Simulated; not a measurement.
Something may be wrong with this calculation of BiPt.

input.yaml

```yaml
crystal:
  lattice:
    - [4.315, 0.0, 0.0]
    - [-2.1575, 3.7368996173, 0.0]
    - [0.0, 0.0, 5.49]
  atoms:
    - { symbol: Bi, position: [0.6666666667, 0.3333333333, 0.75] }
    - { symbol: Bi, position: [0.3333333333, 0.6666666667, 0.25] }
    - { symbol: Pt, position: [0.0, 0.0, 0.5] }
    - { symbol: Pt, position: [0.0, 0.0, 0.0] }
hamiltonian:
  xc: pbesol
  pseudopotentials: { kind: paw }
kpoints:
  mp_grid: { grid: [7, 7, 5] }
scf:
  occupations: { method: fermi_dirac, width: 0.05 }
  max_iter: 60
output:
  forces: true
  stress: true
  eigenvalues: true
relax:
  f_tol: 0.01
  max_steps: 40
  cell: { stress_tol: 0.05 }
basis:
  ecutrho_ratio: 0
```

Potentials or basis: built-in PAW.

Run with:

```bash
$ dft run input.yaml --threads 2 --pin off --max-ram 5632MiB --backend cpu --events-out ev --progress --plain --runs-dir out
```

Output:

```text
Error: invalid value for `basis.ecutrho_ratio`: must be in [1, 1024]; got 0
```

What happened, and what is wrong with the input?

The input was rejected before any iteration. The input holds a flaw that was put in on purpose: a density cutoff under the waves' (basis.ecutrho_ratio = 0).
